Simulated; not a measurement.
# One structure, 3 elements: CsCl, CsBr, CsI

Plane-wave DFT with scalar-relativistic PAW potentials, cutoff 500 eV, Γ-centred meshes chosen by cell and gap, Gaussian smearing with energies taken to zero width. Every cell was relaxed (cell and atoms) in a run of its own, within the symmetry of its start. Functional: r2SCAN.

All members share space group Fm-3m and the same sites; only the element on one set of sites changes (Cl, Br, I). Members needn't be the stable form of their composition. Energies over the elements, where given, are against the elements' standard states in the same functional (H₂, N₂, O₂ and halogens uncorrected, Hg as a solid). The first member:

Space group Fm-3m (No. 225). a = 7.013 Å, b = 7.013 Å, c = 7.013 Å, α = 90.00°, β = 90.00°, γ = 90.00°
```json
{"atom": "Cs", "site": "4a", "symmetry": "m-3m", "x": "0.0000", "y": "0.0000", "z": "0.0000"}
{"atom": "Cl", "site": "4b", "symmetry": "m-3m", "x": "0.5000", "y": "0.0000", "z": "0.0000"}
```

| compound | V (Å³/atom) | a (Å) | gap on mesh (eV) | energy over elements (eV/atom) |
| --- | --- | --- | --- | --- |
| CsCl | 43.12 | 7.013 | 5.48 | -2.244 |
| CsI | 58.95 | 7.784 | 4.48 | -1.775 |

Problem. Predict the member with Br.

Solution. V (Å³/atom) 48.94, a (Å) 7.315, gap on mesh (eV) 4.91, energy over elements (eV/atom) -2.021. Interpolating linearly in period between Cl and I would give 51.03 Å³/atom (4.3 % too large) and a gap of 4.98 eV, with -2.010 eV/atom over the elements. Over the whole series the volume grows at each step down the group; the gap narrows; binding against the elements weakens. The p levels of the anion rise down the group and lift the valence band, the usual cause of such narrowing. Less electronegative, larger anions gain less from charge transfer and lattice energy, in line with the weaker binding.

Spin-orbit coupling is left out, which matters for the bands of heavy elements.

Run times: 7 timed runs behind this took 3.6 to 39 s of wall time each (median 11 s), on one thread (processor not recorded). The program was a development build.
